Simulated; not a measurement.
**AlGaAs2: an axial (c/a) deformation path**

One table from this session's results is given with a row withheld; the runs are named, their logs left out.

Method: DFT PBEsol, scalar-relativistic, plane waves, PAW.

## The starting structure

The structure is trigonal, space group R3m (No. 160). The conventional cell has a = 4.011 Å, b = 4.011 Å, c = 19.638 Å, α = 90.00°, β = 90.00°, γ = 120.00°. Al (site symmetry 3m) has 4 As at 2.45 to 2.46 Å as nearest neighbours. Around Ga (site symmetry 3m) lie 4 As at 2.46 Å. As (site symmetry 3m) has 1 Al at 2.46 Å and 3 Ga at 2.46 Å as nearest neighbours. As (site symmetry 3m) is surrounded by 3 Al at 2.45 Å and 1 Ga at 2.46 Å.

Coordinates:

```cif
data_structure
_symmetry_space_group_name_H-M 'R3m:H'
_symmetry_Int_Tables_number 160
_cell_length_a 4.0113
_cell_length_b 4.0113
_cell_length_c 19.6376
_cell_angle_alpha 90.000
_cell_angle_beta 90.000
_cell_angle_gamma 120.000
_cell_volume 273.65
loop_
_atom_site_label
_atom_site_type_symbol
_atom_site_symmetry_multiplicity
_atom_site_Wyckoff_symbol
_atom_site_fract_x
_atom_site_fract_y
_atom_site_fract_z
_atom_site_occupancy
Al1 Al 3 a 0.00000 0.00000 0.00024 1
Ga1 Ga 3 a 0.33333 0.66667 0.16654 1
As1 As 3 a 0.66667 0.33333 0.20849 1
As2 As 3 a 0.33333 0.66667 0.04140 1
```

It goes back to an entry of the Materials Project, which need not be the stable form.

No relaxation comes first: the listed cell is the starting point.

Set-up of the first run:

input.yaml

```yaml
crystal:
  lattice:
    - [2.0056614335, 1.1579691685, 6.5458783057]
    - [-2.0056614335, 1.1579691685, 6.5458783057]
    - [0.0, -2.3159383371, 6.5458783057]
  atoms:
    - { symbol: Al, position: [0.99975888, 0.99975888, 0.99975888] }
    - { symbol: Ga, position: [0.50012895, 0.50012895, 0.50012895] }
    - { symbol: As, position: [0.12484424, 0.12484424, 0.12484424] }
    - { symbol: As, position: [0.62526893, 0.62526893, 0.62526893] }
basis:
  ecutwfc: 420
kpoints:
  mp_grid: { grid: [12, 12, 12] }
hamiltonian:
  xc: pbesol
scf:
  occupations: { method: gaussian, width: 0.05 }
output:
  forces: true
  stress: true
  eigenvalues: true
  write_density: true
  write_potential: true
  elf: true
  volumetric_format: npy
```

The run is started by

```sh
$ dft run input.yaml --threads 1 --pin off --max-ram 2560MiB --backend cpu --events-out ev --progress --plain --runs-dir out
```

Among the steps run: The reference: the undisturbed cell on the scan's mesh; ρ = 0.850; At ρ = 1.200; At ρ = 0.920; At ρ = 1.100; Point ρ = 0.960; ρ = 1.050; At ρ = 0.800; ρ = 1.300.

One table of the session follows, with a row left open; its other results are not shown here.

It belongs to the step «The scan collected». Collected from the runs (energy zero: the undisturbed cell):

| ρ | ΔE (meV/atom) | pressure (GPa) | gap on the mesh (eV) |
| --- | --- | --- | --- |
| 0.800 | 433.1 | 6.4 | 0.10 |
| 0.850 | 217.7 | 3.2 | 0.10 |
| 0.920 | 53.5 | 0.7 | 0.38 |
| 0.960 | ? | ? | ? |
| 1.000 | 0.0 | -0.1 | 0.81 |
| 1.050 | 15.8 | 0.1 | 0.81 |
| 1.100 | 58.4 | 0.8 | 0.63 |
| 1.200 | 198.4 | 3.2 | 0.00 |
| 1.300 | 381.3 | 6.1 | 0.00 |

Q: Estimate the row for ρ = 0.960 from the others.

Worked estimate for «ΔE (meV/atom)». A straight line through the neighbours (0.920, 53.5) and (1.000, 0.0) gives 53.5 + (0.0 − 53.5) × (0.960 − 0.920) / (1.000 − 0.920) = 26.8; a parabola fitted to 4 rows on both sides gives 10.6.

As computed: ΔE (meV/atom): 12.4; pressure (GPa): 0.1; gap on the mesh (eV): 0.61. In «ΔE (meV/atom)» the line misses by +14.4 and the parabola by -1.8.

Where the gap reads zero, the mesh chosen for the insulator is on the coarse side.

Cost: 9 of the runs behind this (PBEsol single point; inputs of 4 atoms) took 27 to 40 s of wall time each (median 29 s), on one thread of Intel Xeon Platinum 8488C (Sapphire Rapids). The hosts were shared, so the times are rough. The program was a development build.
